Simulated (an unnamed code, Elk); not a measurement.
## Field gradients at the nuclei of PtSe$_{2}$

```
Pt Se
1.0
     3.71731    0.00000    0.00000
    -1.85865    3.21928    0.00000
     0.00000    0.00000    5.82007
Pt Se
1 2
Cartesian
  0.0000 0.0000 0.0000
  1.8587 1.0731 4.5083
  0.0000 2.1462 1.3118
```

Atom numbers follow the list: Pt1, Se2, Se3.

The cell is the one relaxed in the Materials Project (mp-1115), not relaxed further here; entries there can be hypothetical.

Methods: DFT, r2SCAN, all-electron PAW with datasets made for the crystal, scalar-relativistic (unnamed code); DFT, PBE, all-electron APW+lo, Dirac cores, scalar-relativistic bands (Elk 11.2.3 with local patches); DFT, r2SCAN, PAW with the unnamed code's default frozen-core files, scalar-relativistic (unnamed code).

For the crystal-made all-electron datasets (AE datasets): a Γ-centred 8×8×5 k mesh, Fermi–Dirac smearing of 0.02 eV, cutoff 360 eV (chosen by the program for this cell), no spin polarisation. Elk uses a Γ-centred 9×9×5 k mesh, Fermi–Dirac smearing of 0.0272 eV, R·Kmax = 8 on the mean sphere radius, lmax = 10; no run of a second program bears this one out, and levels, gaps and moments can depend on Elk's basis and start. PAW takes a cutoff of 500 eV at this cell (files made with PBE, cores remade for this functional). The unnamed-code runs share mesh, smearing and spin set-up.

No spin–orbit coupling: at heavy atoms the gradients can be off by tens of per cent for that reason.

Vzz is the principal value of largest size of the traceless field-gradient tensor, in 10²¹ V/m², and η = (Vxx − Vyy)/Vzz with |Vzz| ≥ |Vyy| ≥ |Vxx|.

```json
{"site": "Pt1", "site symmetry": "-3m.", "Vzz (η), AE datasets r²SCAN": "8.39 (η = 0.00)", "Vzz (η), Elk PBE": "8.50 (η = 0.00)", "Vzz (η), PAW r²SCAN": "8.16 (η = 0.00)"}
{"site": "Se2", "site symmetry": "3m.", "Vzz (η), AE datasets r²SCAN": "-9.36 (η = 0.00)", "Vzz (η), Elk PBE": "-7.98 (η = 0.00)", "Vzz (η), PAW r²SCAN": "-9.21 (η = 0.00)"}
```

The Cartesian tensor at Se2 from AE datasets r²SCAN, in 10²¹ V/m²:

```
 4.68  0.00  0.00
 0.00  4.68  0.00
 0.00  0.00 -9.36
```

Wall times with 3 atoms in the input: unnamed code (2 runs), 47 to 70 s each on one thread (processor not recorded). Each time covers all that its run computed. Some hosts were shared, so the times are rough. The unnamed code was a development build.
